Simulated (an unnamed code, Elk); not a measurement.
ZnF₂ (P4_2/mnm): several responses side by side

The conventional cell has a = 4.717 Å, b = 4.717 Å, c = 3.129 Å, α = 90.00°, β = 90.00°, γ = 90.00°. Zn (atom 1) is surrounded by 6 F at 2.03 to 2.04 Å. F (atom 3) is surrounded by 3 Zn at 2.03 to 2.04 Å.

The unnamed code runs use the cell relaxed by PAW under their functional, Elk runs the cell as listed.

Problem. What are its gap and electron mass? (PBEsol, all-electron LAPW in the unnamed code, scalar-relativistic; a = 4.717, c = 3.129 Å; k mesh 4×4×6, fixed occupations, basis error target 1 meV/atom)

Solution. Kohn-Sham band edges (the gap between refined extrema, the direct gap on the fine mesh): gap = 3.47 eV, least direct gap = 3.47 eV, electron conductivity mass = 0.427 mₑ, ε∞ without local fields (PAW) = 2.66.

Problem. How far does TB-mBJ open the gap? (TB-mBJ, all-electron APW+lo in Elk 11.2.3 with local patches, scalar-relativistic; a = 4.705, c = 3.134 Å; k mesh 6×6×8, Fermi-Dirac smearing of 0.027 eV, RKmax 7.5; semilocal: LDA on 6×6×8)

Solution. Kohn-Sham gaps on a k mesh: semilocal gap = 3.35 eV, TB-mBJ gap = 6.91 eV, c = 1.54.

Problem. How stiff is it? (PBEsol, all-electron LAPW in the unnamed code, scalar-relativistic; a = 4.717, c = 3.129 Å; k mesh 4×4×6, strains of ±0.008, fixed occupations, basis error target 1 meV/atom)

Solution. Elastic moduli (Hill averages, relaxed ions; θ_D from sound speeds over directions): B = 110 GPa, G = 35.8 GPa, C11 = 124 GPa, C33 = 197 GPa, C44 = 34.7 GPa, ν = 0.353, θ_D = 388 K.

Problem. How does it vibrate? (PBEsol, all-electron LAPW in the unnamed code, scalar-relativistic; a = 4.717, c = 3.129 Å; k mesh 4×4×6, fixed occupations, basis error target 1 meV/atom; q mesh 1×1×1)

Solution. Harmonic phonons by finite displacements (no LO-TO term; negative means unstable): highest mode = 503 cm⁻¹, lowest optical at Γ = 62.6 cm⁻¹.

Problem. How does it screen a field? (PBEsol, PAW on the unnamed code's default frozen-core files (fitted under PBE), scalar-relativistic; a = 4.717, c = 3.129 Å; k mesh 4×4×6, fixed occupations, cutoff 420 eV)

Solution. Dielectric response and Born charges by linear response (direction means): ε∞ = 2.61, largest |Z*| = 2.30 e, ε₀ = 8.1.

Problem. How much do local fields and the kernel change ε∞?

Solution. From 2.66 (independent particles) to 2.61 (linear response), -2 %. The two sums use different k meshes, so a part of a few per cent can be the mesh's.

Keep in mind: semilocal gaps are low, and light masses and ε∞ follow the gap (band edges); TB-mBJ has no energy functional, levels alone carry meaning (TB-mBJ); zone-boundary modes aren't tested (phonons, field response); frozen-core PAW files fitted under PBE, their cores solved anew for the functional of the run (field response); semilocal gaps are low, so ε∞ comes out large.

Timing (wall time, on 2 threads of various Arm Neoverse and Intel Xeon processors): PBEsol phonon run in the unnamed code (2 runs), 38 s to 2.6 min each; PBEsol band structure in the unnamed code (2 runs, 6 atoms), 65 s to 3.9 min each; PBEsol elastic-constant run in the unnamed code (6 atoms), 18 min. The times give a sense of scale, and aren't a controlled comparison. The hosts were shared, and the unnamed code was a development build.
